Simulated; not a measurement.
InAs under strain — quadrupolar parameters

The cell is a COD entry, relaxed with PBE at fixed cell and then changed (z compressed by 1 %, ions relaxed).

```
In As
1.0
     0.00000    3.02900    2.99871
     3.02900    0.00000    2.99871
     3.02900    3.02900    0.00000
In As
1 1
Direct
  0.00000 0.00000 0.00000
  0.25000 0.25000 0.25000
```

Sites (sets of like atoms) are named by element and the number of their first atom in this list.

Level of theory: DFT, PBE, plane waves and PAW, scalar-relativistic, 420 eV cutoff, Γ-centred 13×13×13 k-points, Fermi–Dirac smearing 0.05 eV.

C_Q = eQV_zz/h, which is 24.18 MHz for Q = 1 b and V_zz = 10²¹ V/m²; η = (V_xx − V_yy)/V_zz.

113In: I = 9/2, Q = 761.0 mb; ⁷⁵As: I = 3/2, Q = 311.0 mb. Q values from Pyykkö, Mol. Phys. 116, 1328 (2018).

Q: Which values are expected at the nuclei?

A: 

```
site  atoms (order as listed)     first shell  V_xx, V_yy, V_zz (10²¹ V/m²)     η  C_Q (MHz)
  In                        1  4 As at 2.61 Å            -0.19, -0.19, 0.38  0.00       6.95
  As                        2  4 In at 2.61 Å             0.12, 0.12, -0.24  0.00      -1.82
```

An axis of threefold or higher order runs through In and As, so V_zz lies along it and η is zero.

With no gap above 0.1 eV, as in a metal, the gradients can converge slowly in k. Without spin–orbit coupling (the program notes it for In) the gradients can shift by some per cent, and by up to a factor of two, as the program warns. Semilocal functionals make gaps too small and can close them, so the real compound need not be a metal.

The relaxation (1 step) took 15 s of wall time (15 s of CPU time) and 0.6 GiB at its peak, on 1 thread of Intel Xeon Platinum 8488C (Sapphire Rapids) (x86_64; 16 cores open to the job, memory cap 3.0 GiB, no GPU), a shared host with a load of 0.2 a core.
